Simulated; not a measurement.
# CrB: moment against volume, part 2 of 3

At what volume does CrB lose its moments? The runs shown use PAW.

DFT PBE; a database cell (COD). The steps go on from the part before.

**10. Volume scaled by 0.86, PAW**

File input.yaml:

```yaml
crystal:
  lattice:
    - [1.4117127996, -3.7363553988, 0.0]
    - [1.4117127996, 3.7363553988, 0.0]
    - [0.0, 0.0, 2.7882397631]
  atoms:
    - { symbol: Cr, position: [0.8555, 0.1445, 0.25], spin: 3.0 }
    - { symbol: Cr, position: [0.1445, 0.8555, 0.75], spin: 3.0 }
    - { symbol: B, position: [0.565, 0.435, 0.25] }
    - { symbol: B, position: [0.435, 0.565, 0.75] }
magnetization:
  spin_polarized: true
kpoints:
  mp_grid: { grid: [10, 10, 10] }
scf:
  occupations: { method: fermi_dirac, width: 0.1 }
hamiltonian:
  xc: pbe
  pseudopotentials: { kind: paw }
output:
  forces: true
  stress: true
  eigenvalues: true
  populations: true
```

Run with:

```sh
> dft run input.yaml --threads 2 --pin off --max-ram 6144MiB --backend cpu --events-out ev --progress --plain --runs-dir out
```

Output, cut to the lines that bear on the results:

```text
[...]
[... 4 set-up lines as earlier in the session ...]
[...]
Crystal: 4 atoms, lattice volume = 29.414 Å³
Basis set: ecut = 420 eV, 581 PW (Γ), exchange–correlation on 54×54×40 points (8 copies of the dense FFT grid, shifted against one another)
Bands: 24, of which v1, the nominal top of the filled ones, is band 17 counted from 1 (16 counted from 0)
[... 1 set-up line as earlier in the session ...]
[...]
WARN: the starting moments were not kept: the SCF closed with an absolute magnetisation of 1.5e-6 μB, where they sum to 6 μB in size (2 sites). That is at most 0.1 of that sum. Measured as dr2_m measures the in/out step, that magnetisation stands 9.9e-13 eV from none, at or under the [...]
  atom   4  B      0.00000000     0.30482789     0.00000000
[...]
--- Stress (GPa, compression-positive) ---
       46.079079       0.000000       0.000000
        0.000000      54.860951       0.000000
        0.000000       0.000000      51.718389
  P = ⅓ Tr σ = 50.8861 GPa (508.861 kbar)
--- Band table (eV; the first three rows and the last of 372) ---
[... band rows left out ...]
[...]
--- Löwdin populations: 4 sites ---
  site symbol       q [e]    m [muB]
     0     Cr     13.4877     0.0000
     1     Cr     13.4877     0.0000
     2      B      3.4554    -0.0000
     3      B      3.4554    -0.0000
  spilling = 0.003349 (of n_electrons = 34.000000)
```

It took 14 s on 2 threads of Arm Neoverse V1, shared host; peak memory 0.5 GiB.

In short: total moment 0.00 μB; site moments Cr1 0.00, Cr2 0.00, B3 0.00, B4 0.00 μB; pressure 50.89 GPa; no gap.

**11. Volume scaled by 0.86, no spin polarisation, PAW**

File input.yaml:

```yaml
crystal:
  lattice:
    - [1.4117127996, -3.7363553988, 0.0]
    - [1.4117127996, 3.7363553988, 0.0]
    - [0.0, 0.0, 2.7882397631]
  atoms:
    - { symbol: Cr, position: [0.8555, 0.1445, 0.25] }
    - { symbol: Cr, position: [0.1445, 0.8555, 0.75] }
    - { symbol: B, position: [0.565, 0.435, 0.25] }
    - { symbol: B, position: [0.435, 0.565, 0.75] }
kpoints:
  mp_grid: { grid: [10, 10, 10] }
scf:
  occupations: { method: fermi_dirac, width: 0.1 }
hamiltonian:
  xc: pbe
  pseudopotentials: { kind: paw }
output:
  forces: true
  stress: true
  eigenvalues: true
```

Run with:

```sh
> dft run input.yaml --threads 2 --pin off --max-ram 6144MiB --backend cpu --events-out ev --progress --plain --runs-dir out
```

Output, cut to the lines that bear on the results:

```text
[...]
[... 4 set-up lines as earlier in the session ...]
[...]
Crystal: 4 atoms, lattice volume = 29.414 Å³
Basis set: ecut = 420 eV, 581 PW (Γ), exchange–correlation on 54×54×40 points (8 copies of the dense FFT grid, shifted against one another)
[...]
  atom   2  Cr     0.00000000    -0.58992781     0.00000000
  atom   3  B      0.00000000    -0.30474571     0.00000000
  atom   4  B      0.00000000     0.30474571     0.00000000
[...]
--- Stress (GPa, compression-positive) ---
       46.079127       0.000000       0.000000
        0.000000      54.860343       0.000000
        0.000000       0.000000      51.718023
  P = ⅓ Tr σ = 50.8858 GPa (508.858 kbar)
--- Band table (eV; the first three rows and the last of 186) ---
[... band rows left out ...]
[...]
```

Wall time 3.3 s (2 threads of Arm Neoverse V1, shared host); peak memory 0.38 GiB.

Read from it: pressure 50.89 GPa; no gap.

**12. Volume scaled by 0.86, start moments a quarter as large, PAW**

input.yaml: that of step 11 with these lines changed.

```diff
@@ -6,6 +6,8 @@
   atoms:
-    - { symbol: Cr, position: [0.8555, 0.1445, 0.25] }
-    - { symbol: Cr, position: [0.1445, 0.8555, 0.75] }
+    - { symbol: Cr, position: [0.8555, 0.1445, 0.25], spin: 0.75 }
+    - { symbol: Cr, position: [0.1445, 0.8555, 0.75], spin: 0.75 }
     - { symbol: B, position: [0.565, 0.435, 0.25] }
     - { symbol: B, position: [0.435, 0.565, 0.75] }
+magnetization:
+  spin_polarized: true
 kpoints:
```

Run with:

```sh
> dft run input.yaml --threads 2 --pin off --max-ram 6144MiB --backend cpu --events-out ev --progress --plain --runs-dir out
```

Output, cut to the lines that bear on the results:

```text
[...]
[... 4 set-up lines as earlier in the session ...]
[...]
Crystal: 4 atoms, lattice volume = 29.414 Å³
Basis set: ecut = 420 eV, 581 PW (Γ), exchange–correlation on 54×54×40 points (8 copies of the dense FFT grid, shifted against one another)
Bands: 22, of which v1, the nominal top of the filled ones, is band 17 counted from 1 (16 counted from 0)
[... 1 set-up line as earlier in the session ...]
[...]
WARN: the starting moments were not kept: the SCF closed with an absolute magnetisation of 3.5e-6 μB, where they sum to 1.5 μB in size (2 sites). That is at most 0.1 of that sum. Measured as dr2_m measures the in/out step, that magnetisation stands 5.7e-12 eV from none, at or under the [...]
Entropy (-TS):   -0.076106 eV (-19.027 meV/atom)
Fermi energy:    20.997875 eV
[...]
--- Forces (eV/Å), atoms counted from 1 ---
  atom   1  Cr     0.00000000     0.58997132     0.00000000
  atom   2  Cr     0.00000000    -0.58997132     0.00000000
  atom   3  B      0.00000000    -0.30482538     0.00000000
  atom   4  B      0.00000000     0.30482538     0.00000000
[...]
--- Stress (GPa, compression-positive) ---
       46.079094       0.000000       0.000000
        0.000000      54.860919       0.000000
        0.000000       0.000000      51.718380
  P = ⅓ Tr σ = 50.8861 GPa (508.861 kbar)
--- Band table (eV; the first three rows and the last of 372) ---
[... band rows left out ...]
[...]
```

Run time: 13 s. Hardware: 2 threads of Arm Neoverse V1, shared host; peak memory 0.49 GiB.

In short: total moment 0.00 μB; site moments Cr1 0.00, Cr2 0.00, B3 0.00, B4 0.00 μB; pressure 50.89 GPa; no gap.

**13. Volume scaled by 0.92, PAW**

File input.yaml:

```yaml
crystal:
  lattice:
    - [1.4438081125, -3.8213014982, 0.0]
    - [1.4438081125, 3.8213014982, 0.0]
    - [0.0, 0.0, 2.8516304385]
  atoms:
    - { symbol: Cr, position: [0.8555, 0.1445, 0.25], spin: 3.0 }
    - { symbol: Cr, position: [0.1445, 0.8555, 0.75], spin: 3.0 }
    - { symbol: B, position: [0.565, 0.435, 0.25] }
    - { symbol: B, position: [0.435, 0.565, 0.75] }
magnetization:
  spin_polarized: true
kpoints:
  mp_grid: { grid: [10, 10, 10] }
scf:
  occupations: { method: fermi_dirac, width: 0.1 }
hamiltonian:
  xc: pbe
  pseudopotentials: { kind: paw }
output:
  forces: true
  stress: true
  eigenvalues: true
  populations: true
  write_density: true
  write_potential: true
  elf: true
  volumetric_format: npy
```

Run with:

```sh
> dft run input.yaml --threads 2 --pin off --max-ram 6144MiB --backend cpu --events-out ev --progress --plain --runs-dir out
```

Output, cut to the lines that bear on the results:

```text
[...]
[... 4 set-up lines as earlier in the session ...]
[...]
Crystal: 4 atoms, lattice volume = 31.466 Å³
Basis set: ecut = 420 eV, 621 PW (Γ), exchange–correlation on 60×60×40 points (8 copies of the dense FFT grid, shifted against one another)
Bands: 24, of which v1, the nominal top of the filled ones, is band 17 counted from 1 (16 counted from 0)
[... 1 set-up line as earlier in the session ...]
[...]
WARN: the starting moments were not kept: the SCF closed with an absolute magnetisation of 1.7e-6 μB, where they sum to 6 μB in size (2 sites). That is at most 0.1 of that sum. Measured as dr2_m measures the in/out step, that magnetisation stands 1.4e-12 eV from none, at or under the [...]
  atom   4  B      0.00000000     0.13965091     0.00000000
[...]
--- Stress (GPa, compression-positive) ---
       17.866488       0.000000       0.000000
        0.000000      23.834933       0.000000
        0.000000       0.000000      21.725208
  P = ⅓ Tr σ = 21.1422 GPa (211.422 kbar)
--- Band table (eV; the first three rows and the last of 372) ---
[... band rows left out ...]
[...]
--- Löwdin populations: 4 sites ---
  site symbol       q [e]    m [muB]
     0     Cr     13.4737     0.0000
     1     Cr     13.4737     0.0000
     2      B      3.4699    -0.0000
     3      B      3.4699    -0.0000
  spilling = 0.003316 (of n_electrons = 34.000000)
```

Wall time 15 s (2 threads of Arm Neoverse V1, shared host); peak memory 0.51 GiB.

Read from it: total moment 0.00 μB; site moments Cr1 0.00, Cr2 0.00, B3 0.00, B4 0.00 μB; pressure 21.14 GPa; no gap.

The fields are shown in the conventional cell of this run's space group, carried over from its grid by interpolation.

Density in a lattice plane of the grid's cell (edges 7.64 and 2.85 Å, at 0.000 of the third edge), which holds Cr and B.

Ten even steps from '0' (0.24 e/Å³) to '9' (19.17 e/Å³):
```
000000000000000000015520
000000000000000000039930
000000000000000000015520
000000000000000000000000
002551000000000000000000
003993000000000000000000
002551000000000000000000
000000000000000000000000
```
Columns run along the first of these edges and rows up along the second, over one cell in 24 and 8 even steps from the bottom left corner. Atoms in the plane (fractional): Cr at (0.14, 0.25), Cr at (0.86, 0.75), B at (0.43, 0.25), B at (0.56, 0.75).

ELF in the same plane.

Ten even steps from ' ' (0.03) to '@' (0.93):
```
::::::....::----====++****::::++##--..**%%%%**..
..------------------==++--    ==##--..##@@@@##::
::::::....::----====++****::::++##--..++%%%%**..
--....----....==******##%%##******==....----....
::..**%%%%++..--##++::::****++====----::....::::
..::##@@@@##..--##==    --++==------------------
::..**%%%%**..--##++::::****++====----::....::::
--....----....==******##%%##******==....----....
```
Columns run along the first of these edges and rows up along the second, over one cell in 24 and 8 even steps from the bottom left corner. Atoms in the plane (fractional): Cr at (0.14, 0.25), Cr at (0.86, 0.75), B at (0.43, 0.25), B at (0.56, 0.75).

Both are smooth fields of the valence electrons: close to the nuclei they are not physical.

Outside the cores ELF peaks at 0.78 on the B–B line, 0.9 Å from B; 0.71 beside B, off the lines to its neighbours, 0.8 Å from B.

**14. Volume scaled by 0.92, no spin polarisation, PAW**

File input.yaml:

```yaml
crystal:
  lattice:
    - [1.4438081125, -3.8213014982, 0.0]
    - [1.4438081125, 3.8213014982, 0.0]
    - [0.0, 0.0, 2.8516304385]
  atoms:
    - { symbol: Cr, position: [0.8555, 0.1445, 0.25] }
    - { symbol: Cr, position: [0.1445, 0.8555, 0.75] }
    - { symbol: B, position: [0.565, 0.435, 0.25] }
    - { symbol: B, position: [0.435, 0.565, 0.75] }
kpoints:
  mp_grid: { grid: [10, 10, 10] }
scf:
  occupations: { method: fermi_dirac, width: 0.1 }
hamiltonian:
  xc: pbe
  pseudopotentials: { kind: paw }
output:
  forces: true
  stress: true
  eigenvalues: true
```

Run with:

```sh
> dft run input.yaml --threads 2 --pin off --max-ram 6144MiB --backend cpu --events-out ev --progress --plain --runs-dir out
```

Output, cut to the lines that bear on the results:

```text
[...]
[... 4 set-up lines as earlier in the session ...]
[...]
Crystal: 4 atoms, lattice volume = 31.466 Å³
Basis set: ecut = 420 eV, 621 PW (Γ), exchange–correlation on 60×60×40 points (8 copies of the dense FFT grid, shifted against one another)
[...]
  atom   2  Cr     0.00000000    -0.29954285     0.00000000
  atom   3  B      0.00000000    -0.13977784     0.00000000
  atom   4  B      0.00000000     0.13977784     0.00000000
[...]
--- Stress (GPa, compression-positive) ---
       17.866322       0.000000       0.000000
        0.000000      23.836036       0.000000
        0.000000       0.000000      21.725643
  P = ⅓ Tr σ = 21.1427 GPa (211.427 kbar)
--- Band table (eV; the first three rows and the last of 186) ---
[... band rows left out ...]
[...]
```

Run time: 3.5 s. Hardware: 2 threads of Arm Neoverse V1, shared host; peak memory 0.39 GiB.

Read from it: pressure 21.14 GPa; no gap.

**15. Volume scaled by 0.96, PAW**

File input.yaml:

```yaml
crystal:
  lattice:
    - [1.4644367297, -3.875898896, 0.0]
    - [1.4644367297, 3.875898896, 0.0]
    - [0.0, 0.0, 2.8923735208]
  atoms:
    - { symbol: Cr, position: [0.8555, 0.1445, 0.25], spin: 3.0 }
    - { symbol: Cr, position: [0.1445, 0.8555, 0.75], spin: 3.0 }
    - { symbol: B, position: [0.565, 0.435, 0.25] }
    - { symbol: B, position: [0.435, 0.565, 0.75] }
magnetization:
  spin_polarized: true
kpoints:
  mp_grid: { grid: [10, 10, 10] }
scf:
  occupations: { method: fermi_dirac, width: 0.1 }
hamiltonian:
  xc: pbe
  pseudopotentials: { kind: paw }
output:
  forces: true
  stress: true
  eigenvalues: true
  populations: true
  write_density: true
  write_potential: true
  elf: true
  volumetric_format: npy
```

Run with:

```sh
> dft run input.yaml --threads 2 --pin off --max-ram 6144MiB --backend cpu --events-out ev --progress --plain --runs-dir out
```

Output, cut to the lines that bear on the results:

```text
[...]
[... 4 set-up lines as earlier in the session ...]
[...]
Crystal: 4 atoms, lattice volume = 32.834 Å³
Basis set: ecut = 420 eV, 625 PW (Γ), exchange–correlation on 60×60×40 points (8 copies of the dense FFT grid, shifted against one another)
Bands: 24, of which v1, the nominal top of the filled ones, is band 17 counted from 1 (16 counted from 0)
[... 1 set-up line as earlier in the session ...]
[...]
WARN: the starting moments were not kept: the SCF closed with an absolute magnetisation of 3.1e-7 μB, where they sum to 6 μB in size (2 sites). That is at most 0.1 of that sum. Measured as dr2_m measures the in/out step, that magnetisation stands 3.1e-14 eV from none, at or under the [...]
  atom   4  B      0.00000000     0.04216084     0.00000000
[...]
--- Stress (GPa, compression-positive) ---
        3.505177       0.000000       0.000000
        0.000000       7.987376       0.000000
        0.000000       0.000000       6.324612
  P = ⅓ Tr σ = 5.9391 GPa (59.391 kbar)
--- Band table (eV; the first three rows and the last of 372) ---
[... band rows left out ...]
[...]
--- Löwdin populations: 4 sites ---
  site symbol       q [e]    m [muB]
     0     Cr     13.4659     0.0000
     1     Cr     13.4659     0.0000
     2      B      3.4779     0.0000
     3      B      3.4779     0.0000
  spilling = 0.003307 (of n_electrons = 34.000000)
```

Run time: 15 s. Hardware: 2 threads of Arm Neoverse V1, shared host; peak memory 0.52 GiB.

Result: total moment 0.00 μB; site moments Cr1 0.00, Cr2 0.00, B3 0.00, B4 0.00 μB; pressure 5.94 GPa; no gap.

The fields are shown in the conventional cell of this run's space group, carried over from its grid by interpolation.

Density in a lattice plane of the grid's cell (edges 7.75 and 2.89 Å, at 0.000 of the third edge), which holds Cr and B.

Ten even steps from ' ' (0.23 e/Å³) to '@' (19.07 e/Å³):
```
                                      ..++++::  
                                      --@@@@--  
                                      ..++++::  
                                                
    ::++++..                                    
    --@@@@--                                    
    ::++++..                                    
                                                
```
Columns run along the first of these edges and rows up along the second, over one cell in 24 and 8 even steps from the bottom left corner. Atoms in the plane (fractional): Cr at (0.14, 0.25), Cr at (0.86, 0.75), B at (0.43, 0.25), B at (0.56, 0.75).

ELF in the same plane.

Ten even steps from ' ' (0.03) to '@' (0.93):
```
::::::....::----====++****::::++##--..++%%%%**..
..------------------==++--    ==##--..##@@@@##::
::::::....::----====++****::::++##--..++%%%%**..
--....----....==******##%%##******==....----....
::..**%%%%++..--##++::::****++====----::....::::
..::##@@@@##..--##==    --++==------------------
::..**%%%%++..--##++::::****++====----::....::::
--....----....==******##%%##******==....----....
```
Columns run along the first of these edges and rows up along the second, over one cell in 24 and 8 even steps from the bottom left corner. Atoms in the plane (fractional): Cr at (0.14, 0.25), Cr at (0.86, 0.75), B at (0.43, 0.25), B at (0.56, 0.75).

Both are smooth fields of the valence electrons: close to the nuclei they are not physical.

The highest ELF values outside the cores: 0.78 on the B–B line, 0.9 Å from B; 0.71 beside B, off the lines to its neighbours, 0.8 Å from B.

**16. Volume scaled by 0.96, no spin polarisation, PAW**

input.yaml: that of step 15 with these lines changed.

```diff
@@ -6,8 +6,6 @@
   atoms:
-    - { symbol: Cr, position: [0.8555, 0.1445, 0.25], spin: 3.0 }
-    - { symbol: Cr, position: [0.1445, 0.8555, 0.75], spin: 3.0 }
+    - { symbol: Cr, position: [0.8555, 0.1445, 0.25] }
+    - { symbol: Cr, position: [0.1445, 0.8555, 0.75] }
     - { symbol: B, position: [0.565, 0.435, 0.25] }
     - { symbol: B, position: [0.435, 0.565, 0.75] }
-magnetization:
-  spin_polarized: true
 kpoints:
@@ -23,3 +21,2 @@
   eigenvalues: true
-  populations: true
   write_density: true
```

Run with:

```sh
> dft run input.yaml --threads 2 --pin off --max-ram 6144MiB --backend cpu --events-out ev --progress --plain --runs-dir out
```

Output, cut to the lines that bear on the results:

```text
[...]
[... 4 set-up lines as earlier in the session ...]
[...]
Crystal: 4 atoms, lattice volume = 32.834 Å³
Basis set: ecut = 420 eV, 625 PW (Γ), exchange–correlation on 60×60×40 points (8 copies of the dense FFT grid, shifted against one another)
[...]
  atom   2  Cr     0.00000000    -0.13871013     0.00000000
  atom   3  B      0.00000000    -0.04228099     0.00000000
  atom   4  B      0.00000000     0.04228099     0.00000000
[...]
--- Stress (GPa, compression-positive) ---
        3.504952       0.000000       0.000000
        0.000000       7.988250       0.000000
        0.000000       0.000000       6.324942
  P = ⅓ Tr σ = 5.9394 GPa (59.394 kbar)
--- Band table (eV; the first three rows and the last of 186) ---
[... band rows left out ...]
[...]
```

It took 4.7 s on 2 threads of Arm Neoverse V1, shared host; peak memory 0.4 GiB.

Result: pressure 5.94 GPa; no gap.

The fields are shown in the conventional cell of this run's space group, carried over from its grid by interpolation.

Density in a lattice plane of the grid's cell (edges 7.75 and 2.89 Å, at 0.000 of the third edge), which holds Cr and B.

Ten even steps from ' ' (0.23 e/Å³) to '@' (19.07 e/Å³):
```
                                      ..++++::  
                                      --@@@@--  
                                      ..++++::  
                                                
    ::++++..                                    
    --@@@@--                                    
    ::++++..                                    
                                                
```
Columns run along the first of these edges and rows up along the second, over one cell in 24 and 8 even steps from the bottom left corner. Atoms in the plane (fractional): Cr at (0.14, 0.25), Cr at (0.86, 0.75), B at (0.43, 0.25), B at (0.56, 0.75).

ELF in the same plane.

Values, 6 rows by 12 columns:
```
0.20 0.27 0.23 0.34 0.35 0.49 0.48 0.11 0.67 0.17 0.89 0.67
0.20 0.27 0.23 0.34 0.35 0.49 0.48 0.11 0.67 0.17 0.89 0.66
0.30 0.18 0.30 0.16 0.58 0.64 0.78 0.64 0.58 0.16 0.30 0.18
0.20 0.66 0.89 0.17 0.67 0.11 0.48 0.49 0.35 0.34 0.23 0.27
0.20 0.67 0.89 0.17 0.67 0.11 0.48 0.49 0.35 0.34 0.23 0.27
0.31 0.18 0.30 0.16 0.58 0.64 0.78 0.64 0.58 0.16 0.30 0.18
```
Columns run along the first of these edges and rows up along the second, over one cell in 12 and 6 even steps from the bottom left corner. Atoms in the plane (fractional): Cr at (0.14, 0.25), Cr at (0.86, 0.75), B at (0.43, 0.25), B at (0.56, 0.75).

Both are smooth fields of the valence electrons: close to the nuclei they are not physical.

The highest ELF values outside the cores: 0.78 on the B–B line, 0.9 Å from B; 0.71 beside B, off the lines to its neighbours, 0.8 Å from B.

**17. Volume scaled by 0.96, start moments a quarter as large, PAW**

File input.yaml:

```yaml
crystal:
  lattice:
    - [1.4644367297, -3.875898896, 0.0]
    - [1.4644367297, 3.875898896, 0.0]
    - [0.0, 0.0, 2.8923735208]
  atoms:
    - { symbol: Cr, position: [0.8555, 0.1445, 0.25], spin: 0.75 }
    - { symbol: Cr, position: [0.1445, 0.8555, 0.75], spin: 0.75 }
    - { symbol: B, position: [0.565, 0.435, 0.25] }
    - { symbol: B, position: [0.435, 0.565, 0.75] }
magnetization:
  spin_polarized: true
kpoints:
  mp_grid: { grid: [10, 10, 10] }
scf:
  occupations: { method: fermi_dirac, width: 0.1 }
hamiltonian:
  xc: pbe
  pseudopotentials: { kind: paw }
output:
  forces: true
  stress: true
  eigenvalues: true
```

Run with:

```sh
> dft run input.yaml --threads 2 --pin off --max-ram 6144MiB --backend cpu --events-out ev --progress --plain --runs-dir out
```

Output, cut to the lines that bear on the results:

```text
[...]
[... 4 set-up lines as earlier in the session ...]
[...]
Crystal: 4 atoms, lattice volume = 32.834 Å³
Basis set: ecut = 420 eV, 625 PW (Γ), exchange–correlation on 60×60×40 points (8 copies of the dense FFT grid, shifted against one another)
Bands: 22, of which v1, the nominal top of the filled ones, is band 17 counted from 1 (16 counted from 0)
[... 1 set-up line as earlier in the session ...]
[...]
WARN: the starting moments were not kept: the SCF closed with an absolute magnetisation of 6.6e-7 μB, where they sum to 1.5 μB in size (2 sites). That is at most 0.1 of that sum. Measured as dr2_m measures the in/out step, that magnetisation stands 2.0e-13 eV from none, at or under the [...]
Entropy (-TS):   -0.089688 eV (-22.422 meV/atom)
Fermi energy:    18.580802 eV
[...]
--- Forces (eV/Å), atoms counted from 1 ---
  atom   1  Cr     0.00000000     0.13851245     0.00000000
  atom   2  Cr     0.00000000    -0.13851245     0.00000000
  atom   3  B      0.00000000    -0.04216158     0.00000000
  atom   4  B      0.00000000     0.04216158     0.00000000
[...]
--- Stress (GPa, compression-positive) ---
        3.505174       0.000000       0.000000
        0.000000       7.987381       0.000000
        0.000000       0.000000       6.324613
  P = ⅓ Tr σ = 5.9391 GPa (59.391 kbar)
--- Band table (eV; the first three rows and the last of 372) ---
[... band rows left out ...]
[...]
```

Run time: 14 s. Hardware: 2 threads of Arm Neoverse V1, shared host; peak memory 0.51 GiB.

Read from it: total moment 0.00 μB; site moments Cr1 0.00, Cr2 0.00, B3 0.00, B4 0.00 μB; pressure 5.94 GPa; no gap.

[end of part 2 of 3]
